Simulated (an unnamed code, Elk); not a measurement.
**Where the states of CdAu lie**

```
Cd Au
1.0
     4.76450    0.00000    0.00000
     0.00000    3.15400    0.00000
     0.00000    0.00000    4.86440
Cd Au
2 2
Direct
  0.25000 0.00000 0.31200
  0.75000 0.00000 0.68800
  0.25000 0.50000 0.81200
  0.75000 0.50000 0.18800
```

The conventional cell has a = 4.764 Å, b = 3.154 Å, c = 4.864 Å, α = 90.00°, β = 90.00°, γ = 90.00°. Cd (atom 1) is surrounded by 8 Au at 2.90 to 2.92 Å and 4 Cd at 3.00 to 3.15 Å. Au (atom 3) is surrounded by 8 Cd at 2.90 to 2.92 Å and 4 Au at 3.00 to 3.15 Å.

The geometry is COD entry 1510072, unchecked; take it as a test cell.

Spin–orbit coupling is left out, though it moves levels of the heavy atoms by tenths of an eV or more.

Method: Elk 11.2.3 with local patches, DFT, PBE, all-electron APW+lo, Dirac cores, scalar-relativistic bands.

Numerical set-up: a Γ-centred 6×9×6 k mesh, Fermi–Dirac smearing of 0.0272 eV, R·Kmax = 8 on the mean sphere radius, lmax = 10, no spin polarisation; the unnamed code's LAPW agrees with Elk's plain run of this crystal in finding no gap (where the two part, Elk's levels and gaps are left out).

(1) Which of the resolved shells contributes most within 0.3 eV of the Fermi level?

(2) Where is the centre of the filled Cd d states between -15 eV and the top of the filled states?

(3) Tabulate the density of states.

Answers

(1) Au d, with 20 % of all states there; Au p follows with 13 %.

(2) -8.78 eV from the Fermi level.

(3) States per eV and cell, averaged over 0.6 eV, from -10.1 to 6.4 eV, with energies (bin centres) from the Fermi level; empty bins are left out. The partial columns, the largest 4 alone, are parts inside the muffin-tin spheres by angular momentum, or the part between the spheres (interstitial), summed over atoms of an element.
| E (eV) | total | Cd d | Au d | interstitial | Au s |
| --- | --- | --- | --- | --- | --- |
| -10.0 | 1.19 | 0.97 | 0.03 | 0.13 | 0.04 |
| -9.4 | 16.18 | 13.78 | 0.40 | 1.49 | 0.27 |
| -8.8 | 15.50 | 13.83 | 0.32 | 1.02 | 0.11 |
| -8.2 | 2.63 | 2.15 | 0.04 | 0.26 | 0.09 |
| -7.6 | 0.70 | 0.12 | 0.04 | 0.26 | 0.13 |
| -7.1 | 0.98 | 0.10 | 0.14 | 0.36 | 0.17 |
| -6.5 | 1.88 | 0.16 | 0.62 | 0.57 | 0.19 |
| -5.9 | 2.81 | 0.20 | 1.52 | 0.63 | 0.10 |
| -5.3 | 7.34 | 0.34 | 5.39 | 1.09 | 0.17 |
| -4.8 | 7.99 | 0.35 | 6.19 | 1.00 | 0.10 |
| -4.2 | 7.85 | 0.30 | 6.54 | 0.72 | 0.06 |
| -3.6 | 7.12 | 0.25 | 6.08 | 0.53 | 0.07 |
| -3.0 | 1.86 | 0.06 | 1.27 | 0.27 | 0.10 |
| -2.4 | 1.15 | 0.05 | 0.50 | 0.28 | 0.13 |
| -1.9 | 1.21 | 0.05 | 0.44 | 0.33 | 0.14 |
| -1.3 | 1.20 | 0.04 | 0.37 | 0.37 | 0.13 |
| -0.7 | 1.20 | 0.05 | 0.28 | 0.41 | 0.12 |
| -0.1 | 1.18 | 0.05 | 0.25 | 0.40 | 0.12 |
| 0.5 | 1.18 | 0.06 | 0.22 | 0.41 | 0.14 |
| 1.0 | 1.11 | 0.05 | 0.18 | 0.38 | 0.14 |
| 1.6 | 0.89 | 0.04 | 0.13 | 0.28 | 0.16 |
| 2.2 | 0.77 | 0.04 | 0.11 | 0.24 | 0.14 |
| 2.8 | 1.61 | 0.07 | 0.21 | 0.54 | 0.23 |
| 3.3 | 1.84 | 0.08 | 0.23 | 0.63 | 0.23 |
| 3.9 | 1.52 | 0.06 | 0.18 | 0.54 | 0.17 |
| 4.5 | 1.47 | 0.06 | 0.15 | 0.55 | 0.15 |
| 5.1 | 1.53 | 0.07 | 0.16 | 0.59 | 0.11 |
| 5.7 | 1.88 | 0.09 | 0.18 | 0.75 | 0.12 |
| 6.2 | 1.64 | 0.07 | 0.15 | 0.66 | 0.10 |

Wall times with 4 atoms in the input: unnamed code, 1.9 min on one thread of Intel Xeon 6975P-C (Granite Rapids). Time covers all that its run computed. Some hosts were shared, and the unnamed code was a development build.
